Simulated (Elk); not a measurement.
# Deep levels in NiCl₂

```
Ni Cl
1.0
     1.74150    1.00546    5.80000
    -1.74150    1.00546    5.80000
     0.00000   -2.01091    5.80000
Ni Cl
1 2
Direct
  0.00000 0.00000 0.00000
  0.25510 0.25510 0.25510
  0.74490 0.74490 0.74490
```

Atom numbers follow the list: Ni1, Cl2, Cl3.

The geometry is COD entry 2310380, unchecked; take it as a test cell.

Semilocal functionals without U often leave such compounds metallic or with too small a gap, and the real magnetic order may differ.

Runs of this kind can end on a higher state of the open shell or of the magnetic order, so this needn't be the ground state of the method.

Method: DFT, PBE, all-electron APW+lo, Dirac cores, scalar-relativistic bands in Elk 11.2.3 with local patches.

Sampling and basis: a Γ-centred 10×10×10 k mesh, Fermi–Dirac smearing of 0.0272 eV, R·Kmax = 8 on the mean sphere radius, lmax = 10, spin-polarised from start moments Ni1 up, ending with a cell moment of 2.00 μB; Elk's stock basis has no local orbital for empty d or f shells, so empty levels can lie too high; no run of a second program bears this one out, and levels, gaps and moments can depend on Elk's basis and start.

Levels are Kohn–Sham eigenvalues in eV below the valence-band top. Cores are solved by the Dirac equation on point nuclei, without Breit or QED terms; the bands are scalar-relativistic. These are initial-state values: measured binding energies are usually larger (except deep s levels of the heaviest atoms), while splittings and shifts carry over better.

Ni1 (sphere radius 2.20 bohr, 26.53 e inside): 1s 8202.4, 2s 973.22, 2p1/2 847.86, 2p3/2 830.37, 3s 102.91
Cl2 (sphere radius 2.02 bohr, 15.12 e inside): 1s 2744.0, 2s 245.64, 2p1/2 185.70, 2p3/2 184.00

What are the spin–orbit splittings of the core shells of Cl2?

2p 1.7 eV.

Cost: the Elk run behind this (3 atoms in its input) needed 8.9 min of wall time on one thread (processor not recorded).
